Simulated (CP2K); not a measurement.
# C (Fd-3m) in CP2K: a series of runs, part 2 of 2

CP2K 2026.2. Earlier steps stand in the parts before.

## Step 5: Single point, PBE

File c_scf.inp:

```
&GLOBAL
  PROJECT c_scf
  RUN_TYPE ENERGY_FORCE
  PRINT_LEVEL LOW
&END GLOBAL
&FORCE_EVAL
  METHOD QS
  STRESS_TENSOR ANALYTICAL
  &DFT
    BASIS_SET_FILE_NAME BASIS_MOLOPT_UZH
    POTENTIAL_FILE_NAME POTENTIAL_UZH
    &MGRID
      CUTOFF 450
      REL_CUTOFF 60
      NGRIDS 5
    &END MGRID
    &QS
      METHOD GPW
      EPS_DEFAULT 1.0E-10
    &END QS
    &KPOINTS
      SCHEME MONKHORST-PACK 13 13 13
      GAMMA_CENTERED T
      SYMMETRY T
      SYMMETRY_BACKEND SPGLIB
    &END KPOINTS
    &SCF
      SCF_GUESS ATOMIC
      EPS_SCF 1.0E-6
      MAX_SCF 100
      ADDED_MOS 10
      CHOLESKY OFF
      EPS_EIGVAL 1.0E-7
      &DIAGONALIZATION ON
        ALGORITHM STANDARD
      &END DIAGONALIZATION
      &MIXING ON
        METHOD BROYDEN_MIXING
        ALPHA 0.4
        BETA 1.5
        NBUFFER 8
      &END MIXING
      &SMEAR ON
        METHOD GAUSSIAN
        SIGMA [eV] 0.028000000000000004
      &END SMEAR
    &END SCF
    &XC
      &XC_FUNCTIONAL
        &GGA_X_PBE
        &END GGA_X_PBE
        &GGA_C_PBE
        &END GGA_C_PBE
      &END XC_FUNCTIONAL
    &END XC
    &PRINT
      &KPOINTS ON
      &END KPOINTS
      &MULLIKEN ON
      &END MULLIKEN
      &MO ON
        ENERGIES T
        OCCUPATION_NUMBERS T
        &EACH
          QS_SCF 0
        &END EACH
        ADD_LAST NUMERIC
      &END MO
      &LOWDIN ON
      &END LOWDIN
      &HIRSHFELD ON
        SHAPE_FUNCTION DENSITY
      &END HIRSHFELD
    &END PRINT
  &END DFT
  &SUBSYS
    &CELL
      A 2.5220660407 0.0000000000 0.0000000000
      B 1.2610330204 2.1841732613 0.0000000000
      C 1.2610330204 0.7280577538 2.0592582991
      PERIODIC XYZ
    &END CELL
    &COORD
      C   3.7830990611 2.1841732613 1.5444437243
      C   2.5220660407 1.4561155075 1.0296291496
    &END COORD
    &KIND C
      BASIS_SET TZVP-MOLOPT-PBE-GTH-q4
      POTENTIAL GTH-PBE-q4
    &END KIND
    &PRINT
      &ATOMIC_COORDINATES ON
      &END ATOMIC_COORDINATES
      &CELL ON
      &END CELL
      &SYMMETRY ON
      &END SYMMETRY
    &END PRINT
  &END SUBSYS
  &PRINT
    &FORCES ON
    &END FORCES
    &STRESS_TENSOR ON
    &END STRESS_TENSOR
  &END PRINT
&END FORCE_EVAL
```

Potentials or basis: POTENTIAL_UZH C GTH-PBE-q4; TZVP-MOLOPT-PBE-GTH basis.

On the command line:

```sh
> OMP_NUM_THREADS=1 cp2k.psmp -i c_scf.inp -o c_scf.out
```

c_scf.out:

```text

 CP2K| version string:                                       CP2K version 2026.2
 CP2K| Input file name                                                 c_scf.inp

 GLOBAL| Force Environment number                                              1
 GLOBAL| Basis set file name                                    BASIS_MOLOPT_UZH
 GLOBAL| Potential file name                                       POTENTIAL_UZH
 GLOBAL| MM Potential file name                                     MM_POTENTIAL
 GLOBAL| Coordinate file name                                      __STD_INPUT__
 GLOBAL| Method name                                                        CP2K
 GLOBAL| Project name                                                      c_scf
 GLOBAL| Run type                                                   ENERGY_FORCE
 GLOBAL| FFT library                                                       FFTW3
[... 6 lines left out ...]
 GLOBAL| Total number of message passing processes                             1
 GLOBAL| Number of threads for this process                                    1
 GLOBAL| CPU model name                                                  UNKNOWN

 CELL| Volume [angstrom^3]:                                            11.343690
 CELL| Vector a [angstrom]:       2.522     0.000     0.000   |a| =     2.522066
 CELL| Vector b [angstrom]:       1.261     2.184     0.000   |b| =     2.522066
 CELL| Vector c [angstrom]:       1.261     0.728     2.059   |c| =     2.522066
 CELL| Angle (b,c), alpha [degree]:                                    60.000000
 CELL| Angle (a,c), beta  [degree]:                                    60.000000
 CELL| Angle (a,b), gamma [degree]:                                    60.000000
 CELL| Numerically orthorhombic:                                              NO
 CELL| Periodicity                                                           XYZ

[... 469 lines left out ...]
 !-----------------------------------------------------------------------------!

 !-----------------------------------------------------------------------------!
                           Hirshfeld Charges

  #Atom  Element  Kind  Ref Charge     Population                    Net charge
      1       C      1       4.000          4.000                        -0.000
      2       C      1       4.000          4.000                        -0.000

  Total Charge                                                           -0.000
 !-----------------------------------------------------------------------------!

 LOWDIN POPULATION ANALYSIS

 #  Atom  Element  Kind  Atomic population                           Net charge
       1     C        1          4.000000                              0.000000
       2     C        1          4.000000                             -0.000000
 # Total charge                              8.000000                  0.000000

 ENERGY| Total FORCE_EVAL ( QS ) energy [hartree]            -11.379634300120074

 FORCES| Atomic forces [hartree/bohr]
 FORCES|   Atom     x               y               z               |f|
 FORCES|      1  8.45546371E-09 -4.43734026E-08 -1.91918702E-08   4.90797474E-08
 FORCES|      2 -8.42791815E-09  4.44625088E-08  1.91798101E-08   4.91508862E-08
 FORCES| Sum     2.75455625E-11  8.91062539E-11 -1.20601154E-11
 FORCES| Total atomic force                                       9.40432288E-11

 STRESS| Analytical stress tensor [bar]
 STRESS|                        x                   y                   z
 STRESS|      x        3.81535179423E+04   2.02120577993E-02   4.58003175709E-02
 STRESS|      y        2.02120577993E-02   3.81532357621E+04   1.61001736716E+00
 STRESS|      z        4.58003175709E-02   1.61001736716E+00   3.81528822242E+04
 STRESS| 1/3 Trace                                             3.81532119762E+04
 STRESS| Determinant                                           5.55383938002E+13

 STRESS| Eigenvectors and eigenvalues of the analytical stress tensor [bar]
 STRESS|                        1                   2                   3
 STRESS| Eigenvalues   3.81514390963E+04   3.81535163565E+04   3.81546804758E+04
 STRESS|      x          -0.009920363951      0.999181532795      0.039215442111
 STRESS|      y          -0.667269528649     -0.035823375239      0.743954341289
 STRESS|      z           0.744750268557     -0.018786971745      0.667078771344
```

What came out:

| Item | Value |
| --- | --- |
| Free energy | -309.6556 eV |
| Pressure | 3.8 GPa |
| Band gap on the k mesh | 4.54 eV, indirect (least direct gap 5.69 eV) |

Caveat: an odd mesh through Γ misses points on the zone boundary, where band edges often lie; the basis of atomic orbitals isn't converged, which shifts pressures, moduli and gaps. A hybrid or GW would open this gap; PBE tends to underestimate it.

## Step 6: Relaxation of cell and atoms, PBE+D3(BJ)

File c_vcrelax.inp:

```
&GLOBAL
  PROJECT c_vcrelax
  RUN_TYPE CELL_OPT
  PRINT_LEVEL LOW
&END GLOBAL
&FORCE_EVAL
  METHOD QS
  STRESS_TENSOR ANALYTICAL
  &DFT
    BASIS_SET_FILE_NAME BASIS_MOLOPT_UZH
    POTENTIAL_FILE_NAME POTENTIAL_UZH
    &MGRID
      CUTOFF 450
      REL_CUTOFF 60
      NGRIDS 5
    &END MGRID
    &QS
      METHOD GPW
      EPS_DEFAULT 1.0E-10
      EXTRAPOLATION USE_PREV_P
    &END QS
    &KPOINTS
      SCHEME MONKHORST-PACK 13 13 13
      GAMMA_CENTERED T
    &END KPOINTS
    &SCF
      SCF_GUESS ATOMIC
      EPS_SCF 1.0E-6
      MAX_SCF 100
      ADDED_MOS 10
      CHOLESKY OFF
      EPS_EIGVAL 1.0E-7
      &DIAGONALIZATION ON
        ALGORITHM STANDARD
      &END DIAGONALIZATION
      &MIXING ON
        METHOD BROYDEN_MIXING
        ALPHA 0.4
        BETA 1.5
        NBUFFER 8
      &END MIXING
      &SMEAR ON
        METHOD FERMI_DIRAC
        ELECTRONIC_TEMPERATURE [K] 580.226
      &END SMEAR
    &END SCF
    &XC
      &XC_FUNCTIONAL PBE
      &END XC_FUNCTIONAL
      &VDW_POTENTIAL
        POTENTIAL_TYPE PAIR_POTENTIAL
        &PAIR_POTENTIAL
          TYPE DFTD3(BJ)
          REFERENCE_FUNCTIONAL PBE
          PARAMETER_FILE_NAME dftd3.dat
          R_CUTOFF 20
        &END PAIR_POTENTIAL
      &END VDW_POTENTIAL
    &END XC
    &PRINT
      &KPOINTS ON
      &END KPOINTS
      &MULLIKEN ON
        &EACH
          CELL_OPT 0
        &END EACH
        ADD_LAST NUMERIC
      &END MULLIKEN
      &MO ON
        ENERGIES T
        OCCUPATION_NUMBERS T
        &EACH
          QS_SCF 0
          CELL_OPT 0
        &END EACH
        ADD_LAST NUMERIC
      &END MO
    &END PRINT
  &END DFT
  &SUBSYS
    &CELL
      A 2.5220660407 0.0000000000 0.0000000000
      B 1.2610330204 2.1841732613 0.0000000000
      C 1.2610330204 0.7280577538 2.0592582991
      PERIODIC XYZ
    &END CELL
    &COORD
      C   3.7830990611 2.1841732613 1.5444437243
      C   2.5220660407 1.4561155075 1.0296291496
    &END COORD
    &KIND C
      BASIS_SET TZVP-MOLOPT-PBE-GTH-q4
      POTENTIAL GTH-PBE-q4
    &END KIND
    &PRINT
      &ATOMIC_COORDINATES ON
      &END ATOMIC_COORDINATES
      &CELL ON
      &END CELL
    &END PRINT
  &END SUBSYS
  &PRINT
    &FORCES ON
    &END FORCES
    &STRESS_TENSOR ON
    &END STRESS_TENSOR
  &END PRINT
&END FORCE_EVAL
&MOTION
  &CELL_OPT
    OPTIMIZER BFGS
    MAX_ITER 40
    MAX_FORCE [eV*angstrom^-1] 0.05
    RMS_FORCE [eV*angstrom^-1] 0.05
    MAX_DR 1.0E-2
    RMS_DR 1.0E-2
    EXTERNAL_PRESSURE [bar] 0.0
    PRESSURE_TOLERANCE [bar] 500
    KEEP_SPACE_GROUP T
  &END CELL_OPT
  &PRINT
    &TRAJECTORY ON
    &END TRAJECTORY
    &CELL ON
    &END CELL
    &FORCES ON
    &END FORCES
    &STRESS ON
    &END STRESS
    &RESTART OFF
    &END RESTART
    &RESTART_HISTORY OFF
    &END RESTART_HISTORY
  &END PRINT
&END MOTION
```

Potentials or basis: POTENTIAL_UZH C GTH-PBE-q4; TZVP-MOLOPT-PBE-GTH basis.

On the command line:

```sh
> OMP_NUM_THREADS=1 cp2k.psmp -i c_vcrelax.inp -o c_vcrelax.out
```

The run converged. Its results:

| Property | Result |
| --- | --- |
| Free energy | -310.0384 eV |
| Relaxed volume | 5.65 Å³/atom |
| Relaxed cell | a = 2.520 Å, b = 2.520 Å, c = 2.520 Å, α = 59.96°, β = 59.97°, γ = 59.97° |
| Space group after relaxing (to 0.05 Å) | Fd-3m (No. 227) |
| Energy gained by relaxing | 0.1 meV/atom |
| Ionic steps | 4 |
| Pressure after relaxing | 0.0 GPa |
| Band gap on the k mesh | 4.55 eV, indirect (least direct gap 5.68 eV) |

Step by step:
```tsv
step	energy change (eV)	largest force (eV/Å)	volume (Å³)
1	0.0000	0.0000	11.34
2	-0.0001	0.0005	11.34
3	-0.0002	0.0022	11.30
4	-0.0002	0.0022	11.30
```

Final structure:
```
CELL_PARAMETERS angstrom
2.51970 0.00000 0.00000
1.26103 2.18144 0.00000
1.26103 0.72806 2.05636
ATOMIC_POSITIONS crystal
C 0.75000 0.75000 0.75000
C 0.50000 0.50000 0.50000
```

Levels at points of the mesh, in eV from the valence-band top:
| k point | band 1 | band 2 | band 3 | band 4 | band 5 | band 6 | band 7 | band 8 |
| --- | --- | --- | --- | --- | --- | --- | --- | --- |
| (0.00, 0.00, 0.00) | -21.56 | 0.00 | 0.00 | 0.00 | 5.68 | 5.70 | 5.71 | 13.96 |

Caveat: an odd mesh through Γ misses points on the zone boundary, where band edges often lie; the basis of atomic orbitals isn't converged, which shifts pressures, moduli and gaps; the run breaks the cell's symmetry a little.

## Step 7: Relaxation of cell and atoms, PBE+D4

c_vcrelax.inp, as its differences from that of step 6:

```diff
@@ -52,6 +52,5 @@
         &PAIR_POTENTIAL
-          TYPE DFTD3(BJ)
+          TYPE DFTD4
           REFERENCE_FUNCTIONAL PBE
-          PARAMETER_FILE_NAME dftd3.dat
-          R_CUTOFF 20
+          D4_CUTOFF 20
         &END PAIR_POTENTIAL
@@ -112,4 +111,4 @@
     MAX_ITER 40
-    MAX_FORCE [eV*angstrom^-1] 0.05
-    RMS_FORCE [eV*angstrom^-1] 0.05
+    MAX_FORCE [eV*angstrom^-1] 0.03
+    RMS_FORCE [eV*angstrom^-1] 0.03
     MAX_DR 1.0E-2
@@ -117,3 +116,3 @@
     EXTERNAL_PRESSURE [bar] 0.0
-    PRESSURE_TOLERANCE [bar] 500
+    PRESSURE_TOLERANCE [bar] 200
     KEEP_SPACE_GROUP T
```

On the command line:

```sh
> OMP_NUM_THREADS=1 cp2k.psmp -i c_vcrelax.inp -o c_vcrelax.out
```

It converged, with:

```yaml
Free_energy: -310.0822 eV
Relaxed_volume: 5.65 Å³/atom
Relaxed_cell: a = 2.520 Å, b = 2.520 Å, c = 2.520 Å, α = 59.96°, β = 59.97°, γ = 59.97°
Space_group_after_relaxing_to_0.05_Å: Fd-3m (No. 227)
Energy_gained_by_relaxing: 0.1 meV/atom
Ionic_steps: 4
Pressure_after_relaxing: 0.0 GPa
Band_gap_on_the_k_mesh: 4.55 eV, indirect (least direct gap 5.68 eV)
```

Step by step:
| step | energy change (eV) | largest force (eV/Å) | volume (Å³) |
| --- | --- | --- | --- |
| 1 | 0.0000 | 0.0000 | 11.34 |
| 2 | -0.0001 | 0.0006 | 11.34 |
| 3 | -0.0002 | 0.0021 | 11.31 |
| 4 | -0.0002 | 0.0021 | 11.31 |

Final structure:
```
C
1.0
     2.51985    0.00000    0.00000
     1.26103    2.18161    0.00000
     1.26103    0.72806    2.05654
C
2
Direct
  0.75000 0.75000 0.75000
  0.50000 0.50000 0.50000
```

Levels at points of the mesh, in eV from the valence-band top:
```tsv
k point	band 1	band 2	band 3	band 4	band 5	band 6	band 7	band 8
(0.00, 0.00, 0.00)	-21.56	0.00	0.00	0.00	5.68	5.70	5.70	13.96
```

Caveat: an odd mesh through Γ misses points on the zone boundary, where band edges often lie; the basis of atomic orbitals isn't converged, which shifts pressures, moduli and gaps; the run breaks the cell's symmetry a little.

## Step 8: The runs side by side

```csv
task,level,cell,smearing,k points reduced by the point group,NGRIDS,EXTRAPOLATION,optimiser,most steps,gap on the mesh (eV),pressure (GPa),relaxed volume (Å³/atom)
single point,PBE,as given,gaussian 0.024 eV,yes,4,-,-,-,4.54,3.8,-
single point,PBE,as given,gaussian 0.026 eV,yes,5,-,-,-,4.54,3.8,-
single point,PBE,as given,gaussian 0.027 eV,yes,5,-,-,-,4.54,3.8,-
single point,PBE,as given,gaussian 0.028 eV,yes,5,-,-,-,4.54,3.8,-
relaxation of cell and atoms,PBE+D3(BJ),relaxed,fermi-dirac 0.05 eV,-,5,USE_PREV_P,BFGS,40,4.55,0.0,5.65
relaxation of cell and atoms,PBE+D4,relaxed,fermi-dirac 0.05 eV,-,5,USE_PREV_P,BFGS,40,4.55,0.0,5.65
```

Alike in all rows: potentials or basis POTENTIAL_UZH C GTH-PBE-q4; TZVP-MOLOPT-PBE-GTH basis; no spin polarisation; k mesh 13 × 13 × 13.

Caveats: an odd mesh through Γ misses points on the zone boundary, where band edges often lie; the basis of atomic orbitals isn't converged, which shifts pressures, moduli and gaps; the run breaks the cell's symmetry a little (some runs).

Total energies depend on the potentials used, so only differences within one code and one set of settings carry meaning.
